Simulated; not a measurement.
# What strain does to RbCdF3 (Pm-3m)

RbCdF3 (Pm-3m) from a database structure, relaxed with r2SCAN. Space group Pm-3m (No. 221), cubic; a = 4.415 Å in the conventional setting, 17.21 Å³ an atom. Around Rb lie 12 F at 3.12 Å; around Cd lie 6 F at 2.21 Å; around F lie 2 Cd at 2.21 Å and 4 Rb at 3.12 Å.

The axes x, y and z are those of this cell:
```xyz
5
Lattice="4.4146 0.0000 0.0000 0.0000 4.4146 0.0000 0.0000 0.0000 4.4146" Properties=species:S:1:pos:R:3 pbc="T T T"
Rb    0.0000    0.0000    0.0000
Cd    2.2073    2.2073    2.2073
F     0.0000    2.2073    2.2073
F     2.2073    0.0000    2.2073
F     2.2073    2.2073    0.0000
```

Unstrained: With PBE the valence top lies at R and the conduction bottom at Γ, 3.226 eV higher; the smallest vertical gap, at Γ, is 4.800 eV. r2SCAN gives an indirect gap of 3.957 eV, from R to Γ; the least direct gap is 5.621 eV at Γ. With HSE06 the valence top lies at R and the conduction bottom at Γ, 5.234 eV higher; the smallest vertical gap, at Γ, is 7.004 eV. Meshes: PBE 6×6×6, r2SCAN 6×6×6, HSE06 4×4×4. Strains are changes of length per length. After each strain the atoms were relaxed again with r2SCAN within the symmetry that the strain leaves, so tilts or polar shifts that break it weren't tested; points keep the names that they have in the unstrained zone. Spin-unpolarised throughout; all numbers are computed.

Changes of the least gap in eV (an overlap counts as a negative gap):
```tsv
strain	volume change (%)	space group	PBE	r2SCAN	HSE06	energy rise, r2SCAN (meV/atom)
uniaxial +5.17 % along x	+5.2	P4/mmm	-0.175	-0.188	-0.199	14.7
epitaxial +3.98 % in the xy plane, free normal strain -1.99 %	+6.0	P4/mmm	-0.193	-0.208	-0.220	20.5
uniaxial -2.97 % along y	-3.0	P4/mmm	-0.060	-0.065	-0.059	6.7
```

Uniaxial +5.17 % along x, other directions held. HSE06: the gap goes from 5.234 to 5.035 eV (-0.199 eV). Stress change with r2SCAN, compression positive: xx -4.86, yy -1.62, zz -1.62 GPa.

Epitaxial +3.98 % in the xy plane, free normal strain -1.99 %. HSE06: the gap goes from 5.234 to 5.014 eV (-0.220 eV). Stress change with r2SCAN, compression positive: xx -4.44, yy -4.44, zz -0.06 GPa.

Uniaxial -2.97 % along y, other directions held. HSE06: the gap goes from 5.234 to 5.175 eV (-0.059 eV). Stress change with r2SCAN, compression positive: xx +1.18, yy +4.39, zz +1.18 GPa.

The runs are scalar-relativistic, without spin-orbit coupling.

The meshes of the hybrids are coarse, so their gaps aren't converged to the digits shown.

Wall-clock times with 5 atoms in the input: PBE single point (4 runs), 1.2 to 2.2 s each; r2SCAN single point (4 runs), 3.1 to 5.7 s each; HSE06 single point (4 runs), 25 to 32 s each. They ran on 4 threads of Arm Neoverse V1. Launch command: `dft run input.yaml --threads 4 --pin off --max-ram 4608MiB --backend cpu --events-out ev --progress --plain --runs-dir out`. This isn't a like-for-like benchmark. The hosts were shared with other jobs. The program was a development build.
